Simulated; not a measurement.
**TiAu (Pmma): equation of state**

The task here is to estimate one member of a computed series from the others.

Method: DFT PBE, scalar-relativistic, plane waves, PAW.

Spin polarisation is switched off on purpose; where the compound carries moments, volume, stiffness and gap are then not the real material's.

**The starting structure**

It takes space group Pmma (No. 51, orthorhombic). Conventional cell: a = 4.700 Å, b = 2.901 Å, c = 4.972 Å, α = 90.00°, β = 90.00°, γ = 90.00°. Around Ti (site symmetry mm2) lie 8 Au at 2.83 to 2.90 Å and 4 Ti at 2.90 to 3.01 Å. Au (site symmetry mm2) has 8 Ti at 2.83 to 2.90 Å and 4 Au at 2.90 to 2.98 Å as nearest neighbours.

As a file:

```cif
data_structure
_symmetry_space_group_name_H-M 'Pmma'
_symmetry_Int_Tables_number 51
_cell_length_a 4.7001
_cell_length_b 2.9011
_cell_length_c 4.9722
_cell_angle_alpha 90.000
_cell_angle_beta 90.000
_cell_angle_gamma 90.000
_cell_volume 67.80
loop_
_atom_site_label
_atom_site_type_symbol
_atom_site_symmetry_multiplicity
_atom_site_Wyckoff_symbol
_atom_site_fract_x
_atom_site_fract_y
_atom_site_fract_z
_atom_site_occupancy
Ti1 Ti 2 e 0.25000 0.00000 0.81046 1
Au1 Au 2 f 0.25000 0.50000 0.31651 1
```

An earlier run at PBE left this cell at 16.950 Å³/atom and -0.01 GPa (10×14×8 mesh).

Volume factors to run: 0.980, 1.020, 0.960, 1.040.

Set-up of the first run:

input.yaml

```yaml
crystal:
  lattice:
    - [4.6685703374, 0.0, 0.0]
    - [0.0, 2.8816783736, 0.0]
    - [0.0, 0.0, 4.9388628813]
  atoms:
    - { symbol: Ti, position: [0.25, 0.0, 0.8104643087] }
    - { symbol: Ti, position: [0.75, 0.0, 0.1895356913] }
    - { symbol: Au, position: [0.25, 0.5, 0.316511079] }
    - { symbol: Au, position: [0.75, 0.5, 0.683488921] }
basis:
  ecutwfc: 420
  ecutrho_ratio: 4
kpoints:
  mp_grid: { grid: [10, 14, 8] }
hamiltonian:
  xc: pbe
scf:
  occupations: { method: gaussian, width: 0.05 }
output:
  forces: true
  stress: true
  eigenvalues: true
relax:
  f_tol: 0.01
  max_steps: 40
  cell: { stress_tol: 0.1, fix: [volume] }
```

Command:

```console
dft run input.yaml --threads 2 --pin off --max-ram 5120MiB --backend cpu --events-out ev --progress --plain --runs-dir out
```

Among the steps run: At 0.980 of the relaxed volume; At 1.020 of the relaxed volume; Volume × 0.960; Scaling the volume by 1.040.

One table of the session follows, with a row left open; its other results are not shown here.

It belongs to the step «The fit». 

```
volume (Å³/atom)  energy (meV/atom)  pressure (GPa)
          16.272              12.84            6.34
          16.611               3.07            3.00
          16.950               0.00           -0.01
          17.289                  ?               ?
          17.628              11.19           -5.07
```

Q: Estimate the row for volume (Å³/atom) = 17.289 from the others.

Worked estimate for «energy (meV/atom)». A straight line through the neighbours (16.950, 0.00) and (17.628, 11.19) gives 0.00 + (11.19 − 0.00) × (17.289 − 16.950) / (17.628 − 16.950) = 5.60; a parabola fitted to 3 rows on both sides gives 2.71.

As computed: energy (meV/atom): 2.92; pressure (GPa): -2.68. In «energy (meV/atom)» the line misses by +2.68 and the parabola by -0.21.

Cost: 5 of the runs behind this (inputs of 4 atoms) took 31 to 45 s of wall time each (median 33 s), on 2 threads of Intel Xeon 6975P-C (Granite Rapids). The hosts were shared with other jobs. The program was a development build.
